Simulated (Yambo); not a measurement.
Pd: optical spectrum with PBE

Crystal: Pd.

```
Pd
1.0
     0.00000    1.94650    1.94650
     1.94650    0.00000    1.94650
     1.94650    1.94650    0.00000
Pd
1
Direct
  0.00000 0.00000 0.00000
```

```
Program                             : Yambo 5.3.0
Task                                : optical spectrum
Functional                          : PBE
Potentials or basis                 : PseudoDojo 0.4.1 SR PBE standard
Cutoff                              : 1116 eV
Density cutoff                      : 4463 eV
k mesh                              : 12 × 12 × 12
Occupations                         : fermi-dirac, width 0.05 eV
Spin                                : no spin polarisation
k mesh of the self-consistent run   : 12 × 12 × 12
Direction of the field or of q to 0 : x
Broadening                          : 0.1 eV
Kernel                              : Hartree (RPA with local fields)
Top of the energy range             : 20 eV
Energy points                       : 200
Correction of the levels            : none
Bands in the response               : 34
Cutoff of the response matrix       : 3 Ry
```

* Band gap on the k mesh, mean-field level: none (metal or under the smearing width)

Dielectric function (along the field direction of the input):
| energy (eV) | real part | imaginary part |
| --- | --- | --- |
| 0.30 | -100.60 | 260.57 |
| 0.80 | -6.78 | 70.36 |
| 1.31 | -10.23 | 31.69 |
| 1.81 | -12.45 | 16.44 |
| 2.31 | -2.43 | 14.45 |
| 2.81 | -1.84 | 8.44 |
| 3.32 | -4.26 | 6.90 |
| 3.82 | -1.73 | 6.53 |
| 4.32 | -1.58 | 3.48 |
| 4.82 | -1.77 | 6.28 |
| 5.33 | -0.10 | 4.60 |
| 5.83 | -1.74 | 3.26 |
| 6.33 | 0.55 | 1.79 |
| 6.83 | -0.94 | 2.07 |
| 7.34 | 0.78 | 1.64 |
| 7.84 | 0.17 | 1.33 |
| 8.34 | 1.96 | 1.45 |
| 8.84 | 2.02 | 1.60 |
| 9.35 | 1.77 | 1.88 |
| 9.85 | 2.16 | 1.80 |
| 10.35 | 0.56 | 2.28 |
| 10.85 | 2.27 | 1.92 |
| 11.36 | 0.53 | 2.57 |
| 11.86 | 1.55 | 1.74 |
| 12.36 | 1.69 | 2.44 |
| 12.86 | 1.47 | 2.73 |
| 13.37 | 1.40 | 1.64 |
| 13.87 | 1.27 | 2.33 |
| 14.37 | 1.62 | 2.42 |
| 14.87 | 1.18 | 2.04 |
| 15.38 | 0.96 | 2.00 |
| 15.88 | 0.90 | 1.74 |
| 16.38 | 0.81 | 2.20 |
| 16.88 | 0.65 | 1.32 |
| 17.39 | 1.14 | 1.28 |
| 17.89 | 0.91 | 1.62 |
| 18.39 | 1.02 | 1.52 |
| 18.89 | 1.24 | 1.76 |
| 19.40 | 1.06 | 1.95 |
| 20.00 | 1.25 | 2.82 |

Wall time 47 s on 1 thread of Arm Neoverse V2, with other jobs on the host.

Caveat: the intraband (Drude) term of the metal is left out; spectra need much finer meshes, so this one isn't converged; these spectra lack excitons.
